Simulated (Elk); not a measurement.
# MnO in Elk: the effect of functional

Crystal: MnO.

```
CELL_PARAMETERS angstrom
0.00000 2.22391 2.22391
2.22391 0.00000 2.22391
2.22391 2.22391 0.00000
ATOMIC_POSITIONS crystal
Mn 0.00000 0.00000 0.00000
O 0.50000 0.50000 0.50000
```

The cell is a database's computed one.

Alike in all runs:

```yaml
Program: Elk 11.2.3 (patched build)
Task: band structure
Potentials_or_basis: APW+lo
rgkmax: 8
k_mesh: 10 × 10 × 10
Occupations: fermi-dirac, width 0.05 eV
Spin: collinear spin, ferromagnetic start
Seed_fields_in_the_spheres: "[4.0, 0.0] a.u."
```

```tsv
functional	moment (μB)
PBEsol	4.76
LDA	4.60
PBE	4.79
TB-mBJ	?
```

What does the run with functional TB-mBJ give?

Moment 5.00 μB.

Caveats: no other magnetic states were tried; a cell with one magnetic atom can't hold antiferromagnetic order, which such compounds often take; this is a model potential without an energy functional, so only levels have meaning (some runs); the moments came out against the seed fields (some runs); their overall sign has no meaning (some runs).

Wall times with 2 atoms in the input: PBE band structure, 52 s; PBEsol band structure, 57 s; LDA band structure, 61 s; TB-mBJ band structure, 4.6 min. They ran on 4 threads of Arm Neoverse V1. The times give a sense of scale, and aren't a controlled comparison. The hosts were shared, so the times are rough.
